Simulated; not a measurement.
# ZrO2 (Fm-3m): further runs

One crystal, ZrO2, is run at these levels: PBEsol, r2SCANh, r2SCAN50; tasks: elastic constants, Born charges and dielectric tensor, band structure.

Everything below comes from runs of the program. Logs are shortened: lines on timing, memory, paths and dates and some standing lists are left out, and cuts for length are marked.

## (1) The crystal as given

The structure is cubic, space group Fm-3m (No. 225). The conventional cell has a = 5.090 Å, b = 5.090 Å, c = 5.090 Å, α = 90.00°, β = 90.00°, γ = 90.00°. Zr (site symmetry m-3m) has 8 O at 2.20 Å as nearest neighbours. Around O (site symmetry -43m) lie 4 Zr at 2.20 Å.

Measurements of this composition are mostly on another form, of space group No. 14.

## (2) Elastic constants, PBEsol

input.yaml

```yaml
crystal:
  lattice:
    - [0.0, 2.5450727058, 2.5450727058]
    - [2.5450727058, 0.0, 2.5450727058]
    - [2.5450727058, 2.5450727058, 0.0]
  atoms:
    - { symbol: Zr, position: [0.0, 0.0, 0.0] }
    - { symbol: O, position: [0.75, 0.75, 0.75] }
    - { symbol: O, position: [0.25, 0.25, 0.25] }
hamiltonian:
  xc: pbesol
  pseudopotentials: { kind: paw }
kpoints:
  mp_grid: { grid: [7, 7, 7] }
scf:
  occupations: { method: fixed }
output:
  forces: true
  stress: true
elastic:
  mode: clamped_ion
  stencil: two_point
```

Potentials or basis: built-in PAW.

On the command line:

```
$ dft run input.yaml --threads 2 --pin off --max-ram 5632MiB --backend cpu --events-out ev --progress --plain --runs-dir out
```

Standard output:

```text
Warning: RAYON_NUM_THREADS=2 ignored (pool sized by the plan → 2); use --threads N
Engine: dft, aarch64-unknown-linux-gnu
Pseudopotentials: kind: paw
Pseudopotential: Zr, paw, valence charge 12, recommended cutoff 420 eV (normal), Zr.paw
Pseudopotential: O, paw, valence charge 6, recommended cutoff 420 eV (normal), O.paw
Functional definition: PBEsol
  exchange = pbesol_x
  correlation = pbesol_c
Crystal: 3 atoms, lattice volume = 32.971 Å³
Basis set: ecut = 420 eV, 645 PW (Γ), exchange–correlation on 50×50×50 points (8 copies of the dense FFT grid, shifted against one another)
Bands: 16, of which v1, the nominal top of the filled ones, is band 12 counted from 1 (11 counted from 0)
Symmetry: 48 space group operations
Space group: Fm-3m (ITA 225), of the structure as read, at distance tolerance 3.2e-5 Å
k-points: 20 of 343
Non-local potential: Zr, projectors of the file, l = 0: 3, l = 1: 2, l = 2: 2, l = 3: 2
Non-local potential: O, projectors of the file, l = 0: 2, l = 1: 2, l = 2: 1
PAW form: soft (Blöchl's): semilocal exchange-correlation on the pseudo side does not see the compensation charge
PAW frozen core: Zr, regenerated for the run's functional, and the local potential with it (the file was generated under x = pbe(κ = 0.804, μ = 0.2195149727645171), c = pbe(β = 0.06672455060314922))
PAW frozen core: O, regenerated for the run's functional, and the local potential with it (the file was generated under x = pbe(κ = 0.804, μ = 0.2195149727645171), c = pbe(β = 0.06672455060314922))
PAW one-centre angular grid: Zr, 590 points (default); XC on 64 Gauss nodes
PAW one-centre angular grid: O, 110 points (default); XC on 64 Gauss nodes
Initial density: superposition of atomic densities (neutral atoms: chi_scale 0, normalization atom), corrected by the library's trained network
Initial wavefunctions: pseudopotential atomic-orbital guess
Functional: x = pbesol(κ = 0.804, μ = 0.12345679012345678), c = pbesol(β = 0.046)
SCF iter   1: F=—  HF=-5255.640790 eV  |F-HF|=—  |Δ(HF+E_count)|=         —  Δρ=1.65e-2  dr2=7.23e-2  ethr=1.77e-3  ⟨swp⟩=4.0  Hψ=1392  notcnv=0  defer=40
preconditioner: auto → none  [insulator: Δε(μ)=3.176 eV  Ē_g=17.114 eV  n_scr=14 (ndim 8)  ℏωp=30.3 eV  f_vac=0.022  ε∞_Penn≈4.1]
SCF iter   2: F=—  HF=-5255.632152 eV  |F-HF|=—  |Δ(HF+E_count)|=   8.64e-3  Δρ=1.15e-2  dr2=3.81e-2  ethr=3.01e-4  ⟨swp⟩=2.0  Hψ=666  notcnv=0  defer=40
SCF iter   3: F=—  HF=-5255.622278 eV  |F-HF|=—  |Δ(HF+E_count)|=   9.87e-3  Δρ=1.38e-3  dr2=4.35e-4  ethr=1.59e-4  ⟨swp⟩=2.0  Hψ=481  notcnv=0  defer=40
SCF iter   4: F=—  HF=-5255.622211 eV  |F-HF|=—  |Δ(HF+E_count)|=   6.72e-5  Δρ=3.64e-4  dr2=1.48e-5  ethr=1.81e-6  ⟨swp⟩=2.0  Hψ=585  notcnv=0  defer=40
SCF iter   5: F=—  HF=-5255.622254 eV  |F-HF|=—  |Δ(HF+E_count)|=   4.31e-5  Δρ=4.13e-5  dr2=5.94e-7  ethr=6.17e-8  ⟨swp⟩=2.8  Hψ=576  notcnv=0
SCF iter   6: F=—  HF=-5255.622256 eV  |F-HF|=—  |Δ(HF+E_count)|=   1.39e-6  Δρ=4.88e-6  dr2=2.91e-9  ethr=2.47e-9  ⟨swp⟩=2.7  Hψ=588  notcnv=0
SCF iter   7: F=—  HF=-5255.622256 eV  |F-HF|=—  |Δ(HF+E_count)|=   3.53e-9  Δρ=4.19e-7  dr2=3.07e-11  ethr=1.21e-11  ⟨swp⟩=2.2  Hψ=512  notcnv=0
SCF iter   8: F=-5255.622256 eV  HF=-5255.622256 eV  |F-HF|=0.00e0  |Δ(HF+E_count)|=  1.00e-11  Δρ=1.83e-8  dr2=3.17e-14  ethr=1.00e-12  ⟨swp⟩=4.8  Hψ=1873  notcnv=0
SCF 1 converged in 8 iterations: F = -5255.622256 eV  dr2 = 3.17e-14
Crystal: 3 atoms, lattice volume = 32.905 Å³
Symmetry: 16 space group operations
k-points: 40 of 343
Initial density: handed on by an earlier stage of this run
Initial wavefunctions: those handed on with the density
iter 1 solved again at ethr=1.35e-7 eV; its pass at ethr=3.10e-3 eV (dr2=3.23e-5 eV) is discarded
SCF iter   1: F=—  HF=-5255.623521 eV  |F-HF|=—  |Δ(HF+E_count)|=         —  Δρ=3.40e-4  dr2=2.73e-5  ethr=1.35e-7  ⟨swp⟩=2.0  Hψ=3313  notcnv=0  defer=76
preconditioner: auto → none  [insulator: Δε(μ)=3.362 eV  Ē_g=17.209 eV  n_scr=14 (ndim 8)  ℏωp=30.4 eV  f_vac=0.020  ε∞_Penn≈4.1]
SCF iter   2: F=—  HF=-5255.623556 eV  |F-HF|=—  |Δ(HF+E_count)|=   3.51e-5  Δρ=1.95e-4  dr2=9.88e-6  ethr=1.14e-7  ⟨swp⟩=2.0  Hψ=960  notcnv=0  defer=43
SCF iter   3: F=—  HF=-5255.623555 eV  |F-HF|=—  |Δ(HF+E_count)|=   1.07e-6  Δρ=7.26e-5  dr2=1.07e-6  ethr=4.12e-8  ⟨swp⟩=2.0  Hψ=894  notcnv=0  defer=18
SCF iter   4: F=—  HF=-5255.623553 eV  |F-HF|=—  |Δ(HF+E_count)|=   1.55e-6  Δρ=2.26e-5  dr2=8.26e-8  ethr=4.46e-9  ⟨swp⟩=2.5  Hψ=939  notcnv=0  defer=4
SCF iter   5: F=—  HF=-5255.623553 eV  |F-HF|=—  |Δ(HF+E_count)|=   3.67e-8  Δρ=2.70e-6  dr2=1.14e-9  ethr=3.44e-10  ⟨swp⟩=2.6  Hψ=1032  notcnv=0  defer=4
SCF iter   6: F=—  HF=-5255.623553 eV  |F-HF|=—  |Δ(HF+E_count)|=   1.16e-9  Δρ=1.92e-7  dr2=7.24e-12  ethr=4.76e-12  ⟨swp⟩=2.6  Hψ=1124  notcnv=0  defer=4
SCF iter   7: F=-5255.623553 eV  HF=-5255.623553 eV  |F-HF|=9.09e-13  |Δ(HF+E_count)|=  6.37e-12  Δρ=1.93e-8  dr2=4.69e-14  ethr=1.00e-12  ⟨swp⟩=3.5  Hψ=2799  notcnv=0
SCF 2 converged in 7 iterations: F = -5255.623553 eV  dr2 = 4.69e-14
Crystal: 3 atoms, lattice volume = 33.037 Å³
iter 1 solved again at ethr=5.16e-11 eV; its pass at ethr=3.10e-3 eV (dr2=1.24e-8 eV) is discarded
SCF iter   1: F=—  HF=-5255.620354 eV  |F-HF|=—  |Δ(HF+E_count)|=         —  Δρ=1.09e-5  dr2=7.16e-9  ethr=5.16e-11  ⟨swp⟩=3.1  Hψ=3441  notcnv=0  defer=41
preconditioner: auto → none  [insulator: Δε(μ)=3.355 eV  Ē_g=17.179 eV  n_scr=14 (ndim 8)  ℏωp=30.3 eV  f_vac=0.020  ε∞_Penn≈4.1]
SCF iter   2: F=—  HF=-5255.620393 eV  |F-HF|=—  |Δ(HF+E_count)|=   3.84e-5  Δρ=6.46e-6  dr2=7.67e-9  ethr=2.99e-11  ⟨swp⟩=2.3  Hψ=1132  notcnv=0  defer=41
SCF iter   3: F=—  HF=-5255.620393 eV  |F-HF|=—  |Δ(HF+E_count)|=  3.47e-10  Δρ=3.61e-6  dr2=5.71e-10  ethr=2.99e-11  ⟨swp⟩=2.0  Hψ=878  notcnv=0  defer=41
SCF iter   4: F=—  HF=-5255.620393 eV  |F-HF|=—  |Δ(HF+E_count)|=   1.14e-9  Δρ=9.66e-7  dr2=1.29e-10  ethr=2.38e-12  ⟨swp⟩=2.3  Hψ=972  notcnv=0  defer=41
SCF iter   5: F=—  HF=-5255.620393 eV  |F-HF|=—  |Δ(HF+E_count)|=  4.18e-11  Δρ=2.05e-7  dr2=8.62e-12  ethr=5.38e-13 (applied; sched 1.00e-12)  ⟨swp⟩=2.4  Hψ=934  notcnv=0  defer=41
SCF iter   6: F=—  HF=-5255.620393 eV  |F-HF|=—  |Δ(HF+E_count)|=    0.00e0  Δρ=3.18e-8  dr2=2.03e-13  ethr=3.59e-14 (applied; sched 1.00e-12)  ⟨swp⟩=2.5  Hψ=964  notcnv=0  defer=41
SCF iter   7: F=-5255.620393 eV  HF=-5255.620393 eV  |F-HF|=0.00e0  |Δ(HF+E_count)|=  1.82e-12  Δρ=5.85e-9  dr2=5.82e-15  ethr=1.00e-12  ⟨swp⟩=4.0  Hψ=1971  notcnv=0
SCF 3 converged in 7 iterations: F = -5255.620393 eV  dr2 = 5.82e-15
Symmetry: 8 space group operations
k-points: 64 of 343
iter 1 solved again at ethr=3.27e-8 eV; its pass at ethr=3.10e-3 eV (dr2=7.85e-6 eV) is discarded
SCF iter   1: F=—  HF=-5255.622128 eV  |F-HF|=—  |Δ(HF+E_count)|=         —  Δρ=2.09e-4  dr2=1.23e-5  ethr=3.27e-8  ⟨swp⟩=2.2  Hψ=5330  notcnv=0  defer=127
preconditioner: auto → none  [insulator: Δε(μ)=3.376 eV  Ē_g=17.193 eV  n_scr=14 (ndim 8)  ℏωp=30.3 eV  f_vac=0.020  ε∞_Penn≈4.1]
SCF iter   2: F=—  HF=-5255.622162 eV  |F-HF|=—  |Δ(HF+E_count)|=   3.39e-5  Δρ=7.26e-5  dr2=1.06e-6  ethr=3.27e-8  ⟨swp⟩=2.0  Hψ=1426  notcnv=0  defer=74
SCF iter   3: F=—  HF=-5255.622162 eV  |F-HF|=—  |Δ(HF+E_count)|=   3.60e-8  Δρ=1.84e-5  dr2=6.12e-8  ethr=4.41e-9  ⟨swp⟩=2.4  Hψ=1620  notcnv=0  defer=65
SCF iter   4: F=—  HF=-5255.622162 eV  |F-HF|=—  |Δ(HF+E_count)|=   2.99e-8  Δρ=1.57e-5  dr2=7.10e-8  ethr=2.55e-10  ⟨swp⟩=2.0  Hψ=1536  notcnv=0  defer=65
SCF iter   5: F=—  HF=-5255.622162 eV  |F-HF|=—  |Δ(HF+E_count)|=   1.72e-8  Δρ=1.60e-6  dr2=3.55e-10  ethr=2.55e-10  ⟨swp⟩=2.0  Hψ=1434  notcnv=0  defer=65
SCF iter   6: F=—  HF=-5255.622162 eV  |F-HF|=—  |Δ(HF+E_count)|=  5.46e-11  Δρ=1.35e-7  dr2=3.06e-12  ethr=1.48e-12  ⟨swp⟩=2.1  Hψ=1530  notcnv=0  defer=65
SCF iter   7: F=-5255.622162 eV  HF=-5255.622162 eV  |F-HF|=1.82e-12  |Δ(HF+E_count)|=    0.00e0  Δρ=2.15e-8  dr2=4.91e-14  ethr=1.00e-12  ⟨swp⟩=3.3  Hψ=4548  notcnv=0
SCF 4 converged in 7 iterations: F = -5255.622162 eV  dr2 = 4.91e-14
iter 1 solved again at ethr=2.93e-11 eV; its pass at ethr=3.10e-3 eV (dr2=7.02e-9 eV) is discarded
SCF iter   1: F=—  HF=-5255.622123 eV  |F-HF|=—  |Δ(HF+E_count)|=         —  Δρ=9.46e-6  dr2=5.71e-9  ethr=2.93e-11  ⟨swp⟩=2.6  Hψ=5205  notcnv=0  defer=71
SCF iter   2: F=—  HF=-5255.622162 eV  |F-HF|=—  |Δ(HF+E_count)|=   3.88e-5  Δρ=5.96e-6  dr2=7.26e-9  ethr=2.38e-11  ⟨swp⟩=2.4  Hψ=1821  notcnv=0  defer=71
SCF iter   3: F=—  HF=-5255.622162 eV  |F-HF|=—  |Δ(HF+E_count)|=  7.69e-10  Δρ=3.30e-6  dr2=4.35e-10  ethr=2.38e-11  ⟨swp⟩=2.0  Hψ=1419  notcnv=0  defer=71
SCF iter   4: F=—  HF=-5255.622162 eV  |F-HF|=—  |Δ(HF+E_count)|=   1.32e-9  Δρ=7.31e-7  dr2=1.65e-10  ethr=1.81e-12  ⟨swp⟩=2.1  Hψ=1455  notcnv=0  defer=71
SCF iter   5: F=—  HF=-5255.622162 eV  |F-HF|=—  |Δ(HF+E_count)|=  2.73e-11  Δρ=1.72e-7  dr2=6.61e-12  ethr=6.86e-13 (applied; sched 1.00e-12)  ⟨swp⟩=2.3  Hψ=1422  notcnv=0  defer=71
SCF iter   6: F=—  HF=-5255.622162 eV  |F-HF|=—  |Δ(HF+E_count)|=  2.73e-12  Δρ=3.51e-8  dr2=2.49e-13  ethr=2.75e-14 (applied; sched 1.00e-12)  ⟨swp⟩=2.7  Hψ=1509  notcnv=0  defer=71
SCF iter   7: F=-5255.622162 eV  HF=-5255.622162 eV  |F-HF|=2.73e-12  |Δ(HF+E_count)|=  1.82e-12  Δρ=9.19e-9  dr2=1.58e-14  ethr=1.00e-12  ⟨swp⟩=4.0  Hψ=3127  notcnv=0
SCF 5 converged in 7 iterations: F = -5255.622162 eV  dr2 = 1.58e-14
SCF converged after 8 iterations
Free energy (F): -5255.622256 eV
Harris-Foulkes:  -5255.622256 eV  (|F-HF|=0.00e0)
Internal energy: -5255.622256 eV  (E = F + TS)
E sigma→0 (E₀):  -5255.622256 eV
Fermi energy:    11.924244 eV
--- Per-component energies (eV) ---
  E_band       = -63.452921
  E_kinetic    = 685.771058
  E_local      = -1138.207903  (includes V_loc(G=0)·N_el)
  E_nonlocal   = 173.378183
  E_hartree    = 373.563716
  E_xc         = -308.582709
  E_vxc        = -380.526514  (∫ρ·V_xc dr)
  E_paw        = -3203.339591  (= ΣΔE_a)
  E_vpaw       = -151.000181  (= ΣTr[D̂ρ^β])
  E_aug_tail   = 0.005006  (compensation charges beyond the density's cutoff)
  E_ewald      = -1838.446312
  E_core_change = 0.236296  (= ΣΔE_core)
  E_smearing   = -0.000000  (= −TS)
  E_closure    = 0.000000  (closes the sum)
  Σ components = -5255.622256   (vs F -5255.622256, Δ=0.00e0)
--- Forces (eV/Å), atoms counted from 1 ---
  atom   1  Zr    -0.00000000     0.00000000    -0.00000000
  atom   2  O      0.00000000     0.00000000    -0.00000000
  atom   3  O      0.00000000     0.00000000    -0.00000000
  max |Σ_I F_I| component: 1.21e-17 eV/Å
--- Stress (GPa, compression-positive) ---
       -3.800013       0.000000      -0.000000
        0.000000      -3.800013      -0.000000
        0.000000      -0.000000      -3.800013
  P = ⅓ Tr σ = -3.8000 GPa (-38.000 kbar)
--- Band table (eV; the first three rows and the last of 20) ---
  k-point 0: bands = ["-35.9369", "-13.7943", "-13.7943", "-13.7943", "-6.1293", "-3.5144", "6.7299", "6.7299", "6.7299", "11.4713", "11.4713", "11.4713", "15.3009", "15.3009", "18.3820", "21.4070"]
  k-point 1: bands = ["-35.9278", "-13.9406", "-13.8080", "-13.8080", "-5.8459", "-3.7163", "6.9250", "6.9250", "7.2731", "10.9968", "11.1140", "11.1140", "15.6649", "15.6649", "18.9498", "20.7757"]
  k-point 2: bands = ["-35.9075", "-14.2427", "-13.8385", "-13.8385", "-5.3131", "-4.0049", "7.3688", "7.3688", "8.4516", "10.1482", "10.5764", "10.5764", "16.0685", "16.0685", "18.5117", "20.6471"]
  k-point 19: bands = ["-35.8741", "-14.3168", "-14.2299", "-13.9572", "-4.4530", "-4.2542", "6.9875", "7.6839", "9.3713", "9.5885", "10.7688", "11.6484", "16.1920", "16.6182", "18.2796", "18.4973"]
--- Elastic constants: 2 strain directions × 2 members + reference (group order 48) ---
  dense FFT box of the reference and of every strained cell: 25×25×25
  strains applied: 11, 23; error gains: componentwise 1.00 (the most a stress slope's error grows in a printed constant), spectral 1.73 (1 for all six strains in a standard setting)
  C = ∂σ_k/∂η_j (tension-positive GPa; Voigt order 11 22 33 23 13 12):
       527.388     93.722     93.722      0.000     -0.000     -0.000
        93.722    527.388     93.722     -0.000      0.000      0.000
        93.722     93.722    527.388     -0.000     -0.000     -0.000
        -0.000      0.000      0.000     85.548     -0.000     -0.000
         0.000      0.000     -0.000      0.000     85.548      0.000
        -0.000      0.000     -0.000     -0.000     -0.000     85.548
  reference stress σ⁰ (GPa):      3.800      3.800      3.800      0.000     -0.000     -0.000
  C* (energy form; C + prestress term) asymmetry max|C*_kj − C*_jk| = 2.842e-14 GPa — a small one proves nothing (zero by symmetry where the batch's group is 432, −43m or m−3m); a large one is finite-difference/SCF noise where every solve meets its electron count
  moduli (Voigt/Reuss/Hill, GPa): K = 238.28/238.28/238.28   G = 138.06/112.89/125.48   E = 320.22   ν = 0.276
  mechanically stable: yes (min eigenvalue of sym C = 85.55 GPa)
  strain η (Voigt 11):  stress-route row diagonal C_11 = 527.39 GPa, energy-path curvature d²(F+E_count+ΔE)/dδ²/Ω₀ = 529.00 GPa
         δ    σ_11 (GPa)             F (eV)   n_scf  n_hpsi   n_pw
    -2.000e-3       2.7397       -5255.6235533       7   11653    656
     2.000e-3       4.8492       -5255.6203927       7   10886    656
  strain η (Voigt 23):  stress-route row diagonal C_44 = 85.55 GPa, energy-path curvature d²(F+E_count+ΔE)/dδ²/Ω₀ = 84.05 GPa
         δ    σ_23 (GPa)             F (eV)   n_scf  n_hpsi   n_pw
    -2.000e-3      -0.1711       -5255.6221622       7   18368    656
     2.000e-3       0.1711       -5255.6221622       7   16902    656
```

Run time: 6.3 s. Hardware: 2 threads of Arm Neoverse N1, shared host; peak memory 0.33 GiB.

What came out:

* Free energy: -5255.6223 eV
* Pressure: -3.8 GPa
* Band gap on the k mesh: 3.38 eV, indirect (least direct gap 3.83 eV)
* Clamped-ion elastic constants C11, C12, C44: 527, 94, 86 GPa
* Voigt bulk modulus: 238 GPa

Elastic tensor in Voigt notation (GPa, ions clamped, in the Cartesian axes of the cell as first typed):
```
527  94  94   0   0   0
 94 527  94   0   0   0
 94  94 527   0   0   0
  0   0   0  86   0   0
  0   0   0   0  86   0
  0   0   0   0   0  86
```

Caveat: the cell is more than 3 GPa from zero pressure, which shifts response properties; odd divisions of the mesh miss points on the zone boundary, where band edges often lie, so the gap on the mesh can be too wide; the pressure holds a Pulay correction of +0.7 GPa for the finite cutoff; the PAW data sets come from PBE, with cores solved anew for the run's functional, which leaves a small shift of forces and pressure. A k mesh can miss the band edges.

(Part 1 of 2 ends here.)
